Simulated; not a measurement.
Set up this calculation, as the native input.

```
Task                : single point
Functional          : PBEsol
Potentials or basis : all-electron LAPW, scalar-relativistic
Cutoff              : 262 eV (chosen from the basis error)
Basis error allowed : 0.001 eV/atom
k mesh              : 10 × 10 × 6
Occupations         : fermi-dirac, width 0.05 eV
Spin                : no spin polarisation
```

Crystal: TiMo.

```
CELL_PARAMETERS angstrom
1.59357 -2.36042 0.00000
1.59357 2.36042 0.00000
0.00000 0.00000 4.25072
ATOMIC_POSITIONS crystal
Mo 0.00000 0.00000 0.00000
Ti 0.50000 0.50000 0.50000
```

The cell comes from a database or a generator and needn't be the stable form of this composition.

The cell isn't the ideal one: strain_xy = 0.

One way to write it, as run:

input.yaml

```yaml
crystal:
  lattice:
    - [1.593572, -2.3604228448, 0.0]
    - [1.593572, 2.3604228448, 0.0]
    - [0.0, 0.0, 4.2507215034]
  atoms:
    - { symbol: Mo, position: [0.0, 0.0, 0.0] }
    - { symbol: Ti, position: [0.5, 0.5, 0.5] }
kpoints:
  mp_grid: { grid: [10, 10, 6] }
scf:
  occupations: { method: fermi_dirac, width: 0.05 }
hamiltonian:
  xc: pbesol
  pseudopotentials: { kind: all_electron, lapw: { basis_error: 0.001 } }
output:
  forces: true
  stress: true
  eigenvalues: true
```

Potentials or basis: all-electron LAPW, scalar-relativistic.

Run with:

```sh
$ dft run input.yaml --threads 1 --pin off --max-ram 3072MiB --backend cpu --events-out ev --progress --plain --runs-dir out
```

It gave:

```
Pressure               : -6.6 GPa
Band gap on the k mesh : none (metal or under the smearing width)
```

Wall time 82 s on 1 thread of Intel(R) Xeon(R) Processor @ 2.50GHz (Skylake/Cascade Lake), on a shared host, peak memory 0.5 GiB.
